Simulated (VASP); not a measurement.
Set up this calculation in VASP 6.6.1, as the native input.

```yaml
Task: single point
Functional: PBE
Potentials_or_basis: VASP PAW PBE potentials, release 64 (Hg, In_d)
Cutoff: 520 eV
k_mesh: 9 × 9 × 9
Occupations: fermi-dirac, width 0.05 eV
Spin: no spin polarisation
Further_INCAR_settings: ALGO = Normal; EDIFF = 1e-07; NBANDS = 20
```

The structure of InHg lies in POSCAR:

```
InHg
1.0
    1.7960000000      1.0369210835      4.3573333333
   -1.7960000000      1.0369210835      4.3573333333
    0.0000000000     -2.0738421669      4.3573333333
Hg In
1 1
Direct
    0.0140090000     -0.0032690000     -0.0101430000
    0.5014460000      0.4955050000      0.4931580000
```

The cell isn't the ideal one: atoms moved at random, drawn with an rms of 0.05 Å.

One way to write it, as run:

INCAR

```
SYSTEM = InHg
ALGO = Normal
EDIFF = 1E-7
ENCUT = 520
GGA = PE
ISIF = 2
ISMEAR = -1
LASPH = .TRUE.
LCHARG = .FALSE.
LREAL = .FALSE.
LWAVE = .FALSE.
NBANDS = 20
NELM = 100
PREC = Accurate
SIGMA = 0.05
```

KPOINTS

```
k-points
0
G
  9 9 9
  0 0 0
```

Potentials or basis: VASP PAW PBE potentials, release 64 (Hg, In_d).

Launch:

```console
$ cat potpaw_PBE.64/Hg/POTCAR potpaw_PBE.64/In_d/POTCAR > POTCAR
$ mpirun -np 1 vasp_std > vasp.out
```

Results of the run:

```json
{"Pressure": "4.7 GPa", "Largest force": "0.241 eV/Å", "Band gap on the k mesh": "none (metal or under the smearing width)"}
```

Wall time 4.9 min on 1 thread of Intel(R) Xeon(R) Platinum 8559C (Emerald Rapids), with other jobs on the host, peak memory 0.48 GiB.
